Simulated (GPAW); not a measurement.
Runs of GPAW 26.7.0 on PtSe2 (Sudovikovite). Symmetry: P-3m1, No. 164, trigonal system. Conventional cell: a = 3.724 Å, b = 3.724 Å, c = 5.062 Å, α = 90.00°, β = 90.00°, γ = 120.00°. Around Pt (site symmetry -3m) lie 6 Se at 2.49 Å. Around Se (site symmetry 3m) lie 3 Pt at 2.49 Å. 

```tsv
task	level	potentials or basis	cell	k mesh	maxiter	optimizer	fmax	max steps	ranks	other keys	gap on the mesh (eV)	pressure (GPa)	relaxed volume (Å³/atom)	largest force (eV/Å)
relaxation of cell and atoms	LDA	the program's PAW data sets (release 1.2.1) made for this functional, pw	relaxed	6 × 6 × 4	150	BFGS	0.05 eV/Å	60	-	-	none	0.2	19.26	0.03
relaxation of cell and atoms	PBEsol	PAW data sets generated in the run's folder for this functional, pw	relaxed	7 × 7 × 5	150	BFGS	0.02 eV/Å	60	-	-	none	0.1	19.83	0.02
single point	PBE	GPAW PAW data sets (gpaw-data 1.2.1), pw	as given	11 × 11 × 7	80	-	-	-	-	several, not listed	none	7.4	-	0.59
relaxation of cell and atoms	PBEsol+D3(BJ)	PAW data sets generated in the run's folder for this functional, pw	relaxed	7 × 7 × 5	150	BFGS	0.02 eV/Å	60	-	-	none	0.0	(a)	-
relaxation of cell and atoms	rSCAN+D4	GPAW PAW data sets (gpaw-data 1.2.1), pw	relaxed	6 × 6 × 4	150	BFGS	0.05 eV/Å	100	-	-	none	0.1	(b)	0.02
relaxation of cell and atoms	PBE+D3	GPAW PAW data sets (gpaw-data 1.2.1), pw	relaxed	6 × 6 × 4	150	FIRE	0.01 eV/Å	100	-	-	none	0.0	19.81	0.01
```

Alike in all rows: no spin polarisation; cutoff (eV) 600; smearing fermi-dirac 0.05 eV.

**Question.** Estimate the missing entries.

**Answer.** (a) 18.75; (b) 20.64.

Caveats: the real-space grid changes only in steps as the cell moves (some runs); pairwise dispersion overbinds metals, which lowers pressure and volume (some runs); the PAW data sets were made with another functional, which shifts forces and pressure a little (some runs).

A k mesh can miss the band edges, and the runs leave out spin-orbit coupling on Pt, Se.

A gap of «none» marks a metal or a gap under the smearing width.

Wall time of the runs with 3 atoms in the input: PBE single point, 68 s; LDA cell relaxation, 2.6 min; rSCAN+D4 cell relaxation, 4.7 min; PBEsol+D3(BJ) cell relaxation, 4.9 min; PBEsol cell relaxation, 5.3 min; PBE+D3 cell relaxation, 9 min. They ran on one thread of AMD EPYC 7B13 (Zen 3) or Arm Neoverse V2. This isn't a like-for-like benchmark. The hosts were shared with other jobs, which can slow a run.
